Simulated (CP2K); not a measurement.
Crystal: PbO (Litharge).

```
CELL_PARAMETERS angstrom
3.99000 0.00000 0.00000
0.00000 3.99000 0.00000
0.00000 0.00000 5.01000
ATOMIC_POSITIONS crystal
Pb 0.50000 0.00000 0.76000
Pb 0.00000 0.50000 0.24000
O 0.50000 0.50000 0.00000
O 0.00000 0.00000 0.00000
```

Base run:

- Program: CP2K 2026.2
- Functional: PBEsol
- Potentials or basis: GTH_SOC_POTENTIALS Pb GTH-PBE-q4, O GTH-PBE-q6; DZVP-MOLOPT-SR-GTH basis
- Density cutoff: 8163 eV
- k mesh: 7 × 7 × 6
- Occupations: fermi-dirac, width 0.05 eV
- Spin: spin-orbit coupling, no magnetisation

Its results: pressure 2.2 GPa; largest force 0.020 eV/Å.

Q: The run is repeated on the same cell with these changes: functional from PBEsol to PBE. What comes out?

A: Pressure 3.7 GPa; largest force 0.019 eV/Å.

PBE binds less tightly than PBEsol, so the same cell stands under more pressure.

Caveats: the basis of atomic orbitals isn't converged, which shifts pressures, moduli and gaps; the potentials were made for another functional, which shifts forces and pressure (some runs).

Wall time of the runs with 4 atoms in the input: PBE band structure with spin-orbit coupling, 29 s; PBEsol band structure with spin-orbit coupling, 30 s. They ran on one thread of Arm Neoverse V1. This isn't a like-for-like benchmark. The hosts were shared with other jobs, which can slow a run.
